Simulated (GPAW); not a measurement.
Set up this calculation in GPAW 26.7.0, as an ASE script.

```yaml
Task: band structure
Functional: RPBE
Potentials_or_basis: the program's PAW data sets (release 1.2.1) made for this functional
Cutoff: 800 eV
Basis: pw
k_mesh: 10 × 10 × 10
Occupations: fermi-dirac, width 0.05 eV
Spin: no spin polarisation
Maxiter: 150
Band_path: GXWKGLUWLK,UX
Band_points: 100
```

The system is TaC.

```
Ta C
1.0
     0.00000    2.22300    2.22300
     2.22300    0.00000    2.22300
     2.22300    2.22300    0.00000
Ta C
1 1
Direct
  0.00000 0.00000 0.00000
  0.50000 0.50000 0.50000
```

These files were run (other wordings do the same):

run.py

```python
from ase import Atoms
from ase.dft.bandgap import bandgap
from ase.io import write
from ase.units import Bohr, GPa
from gpaw import GPAW, PW
from gpaw.elf import elf_from_dft_calculation

atoms = Atoms(['Ta', 'C'],
              cell=[[0.0, 2.223, 2.223],
                    [2.223, 0.0, 2.223],
                    [2.223, 2.223, 0.0]],
              scaled_positions=[[0.0, 0.0, 0.0],
                                [0.5, 0.5, 0.5]],
              pbc=True)

calc = GPAW(mode=PW(800),
            xc='RPBE',
            kpts={'size': (10, 10, 10), 'gamma': True},
            occupations={'name': 'fermi-dirac', 'width': 0.05},
            nbands=19,
            convergence={'density': 1e-05, 'energy': 1e-05},
            maxiter=150,
            txt='gpaw.txt')
atoms.calc = calc
energy = atoms.get_potential_energy()
forces = atoms.get_forces()
stress = atoms.get_stress()
calc.write('gs.gpw')
write('result.traj', atoms)
print(f'Energy: {energy:.6f} eV')
print('Forces (eV/A):')
print(forces.round(4))
print('Stress (GPa):', (stress / GPa).round(3))
print('Fermi level:', round(calc.get_fermi_level(), 4), 'eV')
print(f'Gap: {bandgap(calc)[0]:.4f} eV, direct: {bandgap(calc, direct=True)[0]:.4f} eV')

# fields on the real-space grid
write('density.cube', atoms, data=calc.get_pseudo_density() * Bohr**3)
write('potential.cube', atoms, data=calc.get_electrostatic_potential())
write('elf.cube', atoms, data=elf_from_dft_calculation(calc).data)

path = atoms.cell.bandpath('GXWKGLUWLK,UX', npoints=100, eps=1e-4)
bs_calc = calc.fixed_density(kpts=path, symmetry='off', nbands=28,
                             convergence={'bands': 'CBM+6.0', 'eigenstates': 1e-6}, txt='bands.txt')
bs = bs_calc.band_structure()
bs.write('bs.json')
print(f'Gap on the path: {bandgap(bs_calc)[0]:.4f} eV')
```

Potentials or basis: the program's PAW data sets (release 1.2.1) made for this functional, pw.

Run with:

```bash
$ OMP_NUM_THREADS=1 python run.py
```

It gave:

| Item | Value |
| --- | --- |
| Pressure | 12.3 GPa |
| Band gap along the path | none (metal or under the smearing width) |

Caveat: spin-orbit coupling is left out, which moves the levels of the heavy elements.

It took 50 s on 1 thread of Arm Neoverse V1, on a shared host, peak memory 0.26 GiB.
